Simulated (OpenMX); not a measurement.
**BaCd2P2 under changes of volume**

One of the cells (26.487 Å³/atom); the others are scaled copies at fixed shape and fractional positions:

```
Ba Cd P
1.0
     4.46659    0.00000    0.00000
    -2.23329    3.86818    0.00000
     0.00000    0.00000    7.66528
Ba Cd P
1 2 2
Direct
  0.00000 0.00000 0.00000
  0.33333 0.66667 0.63031
  0.66667 0.33333 0.36969
  0.33333 0.66667 0.26843
  0.66667 0.33333 0.73157
```

The cell comes from a database or a generator and needn't be the stable form of this composition.

| Quantity | Value |
| --- | --- |
| Program | OpenMX 3.8.5 |
| Functional | PBE |
| Potentials or basis | OpenMX 2013 PBE set, Ba10.0-s3p2d2, Cd7.0-s3p2d2, P7.0-s2p2d1f1, fixed grid of 50 × 50 × 100 points |
| k mesh | 7 × 7 × 5 |
| Occupations | fermi-dirac, width 0.05 eV |
| Spin | no spin polarisation |

```csv
volume (Å³/atom),energy over the lowest point (meV/atom),gap on the mesh (eV),largest force (eV/Å)
24.410,23.72,0.84,0.338
24.929,11.39,0.80,0.264
25.449,?,?,?
26.487,0.00,0.69,0.076
27.007,3.25,0.64,0.024
27.526,9.45,0.57,0.025
```

Question: What does the run at 25.449 Å³/atom give?

Answer: Energy over the lowest point 3.67 meV/atom; gap on the mesh 0.76 eV; largest force 0.195 eV/Å.

Worked out: A Birch-Murnaghan fit of order 3 (a polynomial in V^(-2/3)) to the other rows has its minimum at 26.23 Å³/atom with B0 = V·E''(V) = 54 GPa and B' = 4.7 at fixed shape and positions, which overstates the stiffness. It gives 3.64 meV/atom at 25.449 Å³/atom, against the run's 3.67. A parabola through the other rows of the gap, of slope -1.81 eV per unit of ln V there, gives 0.78 eV, against the run's 0.76.

Energies are extrapolated to zero smearing.

Caveats: spin-orbit coupling is left out, which moves the levels of the heavy elements; an odd mesh through Γ misses points on the zone boundary, where band edges often lie; the basis of atomic orbitals isn't converged, which shifts pressures, moduli and gaps.

Run times: 6 timed runs behind this (PBE single point; inputs of 5 atoms) took 3.6 to 4.1 min of wall time each (median 3.9 min), on one thread of Arm Neoverse V2. Launch command: `openmx BaCd2P2.dat -nt 1 > BaCd2P2.std`. The hosts were shared with other jobs, which can slow a run.
